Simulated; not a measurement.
## Straining TiOs

Theory: DFT PBEsol, scalar-relativistic, plane waves, PAW. (420 eV cutoff, 18×18×18 k-mesh, Gaussian smearing of 0.10 eV, no spin polarisation)

The relaxed crystal:

```
CELL_PARAMETERS angstrom
3.06207 0.00000 0.00000
0.00000 3.06207 0.00000
0.00000 0.00000 3.06207
ATOMIC_POSITIONS crystal
Ti 0.50000 0.50000 0.50000
Os 0.00000 0.00000 0.00000
```

Deformation: biaxial strain in the a-b plane, with the length and tilt of c and the atoms relaxed, all within the symmetry that the strain leaves. Energies are extrapolated to zero smearing.

Spin–orbit coupling is left out, which can shift energies with elements as heavy as these.

```
strain (%)  ΔE (meV/atom) a (Å) b (Å) c (Å)
      -3.0           45.7  2.970  2.970  3.127
      -2.0           19.8  3.001  3.001  3.104
      -1.0            4.8  3.031  3.031  3.082
      +0.0            0.0  3.062  3.062  3.062
      +1.0            4.9  3.093  3.093  3.043
      +2.0           19.3  3.123  3.123  3.026
      +3.0           42.2  3.154  3.154  3.010
```

Problem. What stiffness (1/V) d²E/dε² at zero strain does a cubic fit over all points give?

Solution. A cubic fit gives (1/V) d²E/dε² = 1090 GPa at zero strain (twice the biaxial modulus).

Problem. How does the free axis c answer a small strain?

Solution. Between the innermost points its strain is -0.63 times the applied one.

Wall time of the runs with 2 atoms in the input, where recorded: PBEsol single point, 7.3 s on one thread of AMD EPYC 7R43 (Zen 3); PBEsol cell relaxation (6 runs), 67 to 76 s each on one thread of Arm Neoverse V1. Each time covers all that its run computed. The hosts were shared, and the program was a development build.
